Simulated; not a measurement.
Field gradients of TeO₂ from run to run

Cell of run 1: a structure deposited in the COD, atoms as given.

```cif
data_TeO2
_symmetry_space_group_name_H-M 'P4_12_12'
_symmetry_Int_Tables_number 92
_cell_length_a 4.7960
_cell_length_b 4.7960
_cell_length_c 7.6260
_cell_angle_alpha 90.000
_cell_angle_beta 90.000
_cell_angle_gamma 90.000
loop_
_atom_site_label
_atom_site_type_symbol
_atom_site_symmetry_multiplicity
_atom_site_Wyckoff_symbol
_atom_site_fract_x
_atom_site_fract_y
_atom_site_fract_z
Te Te 4 a 0.0200 0.0200 0.0000
O O 8 b 0.1420 0.2680 0.1820
```

One atom of each set is listed.

Relaxed positions (PBE, cell held):

Te (0.0197, 0.0197, 0.0000)
O (0.1363, 0.2538, 0.1905)

All runs are DFT with the program (plane waves and PAW, scalar-relativistic unless spin–orbit coupling is named, Γ-centred meshes, Fermi–Dirac smearing where given) in this cell.

Run 1: PBE, atoms as given; 420 eV, 5×5×3 k-points, smearing 0.02 eV.
Run 2: PBE, atoms relaxed; 420 eV, 5×5×3 k-points, smearing 0.02 eV.
Run 3: r2SCAN, at the relaxed atoms; 500 eV, 5×5×3 k-points, smearing 0.02 eV.
Run 4: PBE with spin–orbit coupling, at the relaxed atoms; 420 eV, 5×5×3 k-points, smearing 0.02 eV.

| run | Te V_zz (η) | O V_zz (η) |
| --- | --- | --- |
| 1 | -43.2 (0.22) | 12.91 (0.42) |
| 2 | ? | ? |
| 3 | -46.2 (0.32) | 12.72 (0.49) |
| 4 | -42.8 (0.31) | 12.33 (0.49) |

V_zz in 10²¹ V/m².

Question: Estimate the row of run 2.

Answer: Te: -42.6 (0.31); O: 12.24 (0.50). It lies nearest to run 4, from whose tensors on these sites it differs by 0.18 at most (largest principal value of the difference, on Te). Taken one at a time, the functional (r2SCAN with its higher cutoff) moves the tensors on these sites by up to 3.59 (largest principal value of the change, on Te), the positions of the atoms (as given or relaxed) by 2.29 (Te), spin–orbit coupling by 0.18 (Te).

In runs 1, 3 the atoms aren't at the calculated equilibrium (largest force 0.74, 0.70 eV/Å).

Timing: 4 timed runs behind this (inputs of 12 atoms) took 18 s to 2.2 min of wall time each, on one thread of Arm Neoverse V2. Launch command: `dft run input.yaml --threads 1 --pin off --max-ram 2560MiB --backend cpu --events-out ev --progress --plain --runs-dir out`. The hosts were shared with other jobs. The program was a development build.
